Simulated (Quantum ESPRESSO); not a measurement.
# BAs: single point with PBE0

BAs:

```
CELL_PARAMETERS angstrom
0.00000 2.38850 2.38850
2.38850 0.00000 2.38850
2.38850 2.38850 0.00000
ATOMIC_POSITIONS crystal
As 0.75000 0.75000 0.75000
B 0.00000 0.00000 0.00000
```

```
Program             : Quantum ESPRESSO 7.5
Task                : single point
Functional          : PBE0
Potentials or basis : SG15 PBE 1.2
Cutoff              : 952 eV
Density cutoff      : 3810 eV
k mesh              : 6 × 6 × 6
Occupations         : fixed
Spin                : no spin polarisation
```

```
Band gap on the k mesh : 2.57 eV, indirect (least direct gap 4.77 eV)
```

Levels at points of the mesh, in eV from the valence-band top:
| k point | band 1 | band 2 | band 3 | band 4 | band 5 | band 6 | band 7 | band 8 |
| --- | --- | --- | --- | --- | --- | --- | --- | --- |
| (0.00, 0.00, 0.00) | -17.06 | 0.00 | 0.00 | 0.00 | 4.77 | 4.77 | 4.77 | 6.40 |
| (0.00, 0.00, -0.50) | -13.89 | -9.79 | -2.01 | -2.01 | 4.14 | 6.39 | 6.39 | 10.70 |
| (0.00, -0.50, -0.50) | -12.40 | -9.57 | -4.50 | -4.50 | 2.74 | 2.76 | 13.62 | 13.62 |

Run time: 100 s on 4 MPI ranks on Arm Neoverse V1, with other jobs on the host, peak memory 1.9 GiB a rank.

 A k mesh can miss the band edges.
